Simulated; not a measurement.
Input, command and steps of a relaxation.

```yaml
crystal:
  lattice:
    - [2.4601996976, 1.4203969577, 5.43267]
    - [-2.4601996976, 1.4203969577, 5.43267]
    - [0.0, -2.8407939153, 5.43267]
  atoms:
    - { symbol: Cd, position: [0.0, 0.0, 0.0] }
    - { symbol: Cd, position: [0.5, 0.5, 0.5] }
    - { symbol: C, position: [0.25, 0.25, 0.25] }
    - { symbol: C, position: [0.75, 0.75, 0.75] }
    - { symbol: O, position: [0.5114, 0.9886, 0.25] }
    - { symbol: O, position: [0.25, 0.5114, 0.9886] }
    - { symbol: O, position: [0.9886, 0.25, 0.5114] }
    - { symbol: O, position: [0.4886, 0.0114, 0.75] }
    - { symbol: O, position: [0.75, 0.4886, 0.0114] }
    - { symbol: O, position: [0.0114, 0.75, 0.4886] }
basis:
  ecutwfc: 420
kpoints:
  mp_grid: { grid: [6, 6, 6] }
hamiltonian:
  xc: pbe
scf:
  occupations: { method: gaussian, width: 0.1 }
  lower_state_search: "off"
output:
  forces: true
  stress: true
  eigenvalues: true
relax:
  adjacent_minimum: "off"
  f_tol: 0.04
  max_steps: 70
  cell: { stress_tol: 0.4 }
```

```bash
dft run input.yaml --threads 1 --pin off --max-ram 2560MiB --backend cpu --events-out ev --progress --plain --runs-dir out
```

Theory: DFT PBE, scalar-relativistic, plane waves, PAW.

Of 7 frames 7 are shown, positions in Å and forces in eV/Å; the SCF threshold varies from step to step. Steps run on the plane waves of an earlier cell, with a Pulay correction in the pressure. The basis is chosen afresh for the last frame, the zero of the energies, and at times for earlier ones too; energy and pressure can step there, also at an unchanged geometry. Here that happened at step 5 (-3 meV/atom, 0.4 GPa); frames between the last choice of the basis and such a step carry an error that grows, as the cell changes, to that size.

```xyz
10
Lattice="2.4602 1.4204 5.4327 -2.4602 1.4204 5.4327 0.0000 -2.8408 5.4327" Properties=species:S:1:pos:R:3:forces:R:3 pbc="T T T" step=1 free_energy_over_end_meV_per_atom=10.14 pressure_GPa=6.33
Cd    0.0000    0.0000    0.0000    0.0000    0.0000    0.0000
Cd    0.0000    0.0000    8.1490    0.0000    0.0000    0.0000
C     0.0000    0.0000    4.0745    0.0000    0.0000    0.0000
C     0.0000    0.0000   12.2235    0.0000    0.0000    0.0000
O    -1.1740    1.4204    9.5072    0.2980    0.0000    0.0000
O    -0.6431   -1.7269    9.5072   -0.1490    0.2581    0.0000
O     1.8171    0.3065    9.5072   -0.1490   -0.2581    0.0000
O     1.1740   -1.4204    6.7908   -0.2980    0.0000    0.0000
O     0.6431    1.7269    6.7908    0.1490   -0.2581    0.0000
O    -1.8171   -0.3065    6.7908    0.1490    0.2581    0.0000
10
Lattice="2.5012 1.4440 5.5284 -2.5012 1.4440 5.5284 0.0000 -2.8881 5.5284" Properties=species:S:1:pos:R:3:forces:R:3 pbc="T T T" step=2 free_energy_over_end_meV_per_atom=3.63 pressure_GPa=0.22
Cd    0.0000    0.0000    0.0000    0.0000    0.0000    0.0000
Cd    0.0000    0.0000    8.2926    0.0000    0.0000    0.0000
C     0.0000    0.0000    4.1463    0.0000    0.0000    0.0000
C     0.0000    0.0000   12.4390    0.0000    0.0000    0.0000
O    -1.2088    1.4440    9.6747    0.2163    0.0000    0.0000
O    -0.6462   -1.7689    9.6747   -0.1082    0.1874    0.0000
O     1.8550    0.3248    9.6747   -0.1082   -0.1874    0.0000
O     1.2088   -1.4440    6.9105   -0.2163    0.0000    0.0000
O     0.6462    1.7689    6.9105    0.1082   -0.1874    0.0000
O    -1.8550   -0.3248    6.9105    0.1082    0.1874    0.0000
10
Lattice="2.4997 1.4432 5.5157 -2.4997 1.4432 5.5157 0.0000 -2.8864 5.5157" Properties=species:S:1:pos:R:3:forces:R:3 pbc="T T T" step=3 free_energy_over_end_meV_per_atom=3.20 pressure_GPa=0.08
Cd    0.0000    0.0000    0.0000    0.0000    0.0000    0.0000
Cd    0.0000    0.0000    8.2736    0.0000    0.0000    0.0000
C     0.0000    0.0000    4.1368    0.0000    0.0000    0.0000
C     0.0000    0.0000   12.4104    0.0000    0.0000    0.0000
O    -1.2050    1.4432    9.6525    0.0414    0.0000    0.0000
O    -0.6474   -1.7652    9.6525   -0.0207    0.0359    0.0000
O     1.8524    0.3220    9.6525   -0.0207   -0.0359    0.0000
O     1.2050   -1.4432    6.8947   -0.0414    0.0000    0.0000
O     0.6474    1.7652    6.8947    0.0207   -0.0359    0.0000
O    -1.8524   -0.3220    6.8947    0.0207    0.0359    0.0000
10
Lattice="2.4990 1.4428 5.5177 -2.4990 1.4428 5.5177 0.0000 -2.8856 5.5177" Properties=species:S:1:pos:R:3:forces:R:3 pbc="T T T" step=4 free_energy_over_end_meV_per_atom=3.18 pressure_GPa=0.00
Cd    0.0000    0.0000    0.0000    0.0000    0.0000    0.0000
Cd    0.0000    0.0000    8.2766    0.0000    0.0000    0.0000
C     0.0000    0.0000    4.1383    0.0000    0.0000    0.0000
C     0.0000    0.0000   12.4148    0.0000    0.0000    0.0000
O    -1.2037    1.4428    9.6560    0.0002    0.0000    0.0000
O    -0.6476   -1.7638    9.6560   -0.0001    0.0002    0.0000
O     1.8513    0.3210    9.6560   -0.0001   -0.0002    0.0000
O     1.2037   -1.4428    6.8971   -0.0002    0.0000    0.0000
O     0.6476    1.7638    6.8971    0.0001   -0.0002    0.0000
O    -1.8513   -0.3210    6.8971    0.0001    0.0002    0.0000
10
Lattice="2.4990 1.4428 5.5177 -2.4990 1.4428 5.5177 0.0000 -2.8856 5.5177" Properties=species:S:1:pos:R:3:forces:R:3 pbc="T T T" step=5 free_energy_over_end_meV_per_atom=0.08 pressure_GPa=0.40
Cd    0.0000    0.0000    0.0000    0.0000    0.0000    0.0000
Cd    0.0000    0.0000    8.2766    0.0000    0.0000    0.0000
C     0.0000    0.0000    4.1383    0.0000    0.0000    0.0000
C     0.0000    0.0000   12.4148    0.0000    0.0000    0.0000
O    -1.2037    1.4428    9.6560   -0.0021    0.0000    0.0000
O    -0.6476   -1.7638    9.6560    0.0010   -0.0018    0.0000
O     1.8513    0.3210    9.6560    0.0010    0.0018    0.0000
O     1.2037   -1.4428    6.8971    0.0021    0.0000    0.0000
O     0.6476    1.7638    6.8971   -0.0010    0.0018    0.0000
O    -1.8513   -0.3210    6.8971   -0.0010   -0.0018    0.0000
10
Lattice="2.4991 1.4429 5.5415 -2.4991 1.4429 5.5415 0.0000 -2.8857 5.5415" Properties=species:S:1:pos:R:3:forces:R:3 pbc="T T T" step=6 free_energy_over_end_meV_per_atom=0.25 pressure_GPa=0.06
Cd    0.0000    0.0000    0.0000    0.0000    0.0000    0.0000
Cd    0.0000    0.0000    8.3122    0.0000    0.0000    0.0000
C     0.0000    0.0000    4.1561    0.0000    0.0000    0.0000
C     0.0000    0.0000   12.4683    0.0000    0.0000    0.0000
O    -1.2036    1.4429    9.6976    0.0044    0.0000    0.0000
O    -0.6478   -1.7638    9.6976   -0.0022    0.0038    0.0000
O     1.8513    0.3209    9.6976   -0.0022   -0.0038    0.0000
O     1.2036   -1.4429    6.9269   -0.0044    0.0000    0.0000
O     0.6478    1.7638    6.9269    0.0022   -0.0038    0.0000
O    -1.8513   -0.3209    6.9269    0.0022    0.0038    0.0000
10
Lattice="2.4991 1.4429 5.5415 -2.4991 1.4429 5.5415 0.0000 -2.8857 5.5415" Properties=species:S:1:pos:R:3:forces:R:3 pbc="T T T" step=7 free_energy_over_end_meV_per_atom=0.00 pressure_GPa=0.08
Cd    0.0000    0.0000    0.0000    0.0000    0.0000    0.0000
Cd    0.0000    0.0000    8.3122    0.0000    0.0000    0.0000
C     0.0000    0.0000    4.1561    0.0000    0.0000    0.0000
C     0.0000    0.0000   12.4683    0.0000    0.0000    0.0000
O    -1.2036    1.4429    9.6976    0.0042    0.0000    0.0000
O    -0.6478   -1.7638    9.6976   -0.0021    0.0037    0.0000
O     1.8513    0.3209    9.6976   -0.0021   -0.0037    0.0000
O     1.2036   -1.4429    6.9269   -0.0042    0.0000    0.0000
O     0.6478    1.7638    6.9269    0.0021   -0.0037    0.0000
O    -1.8513   -0.3209    6.9269    0.0021    0.0037    0.0000
```

It took 69 s on 1 thread of Intel(R) Xeon(R) Processor @ 2.70GHz, on a shared host, peak memory 0.53 GiB.

The k mesh is coarse.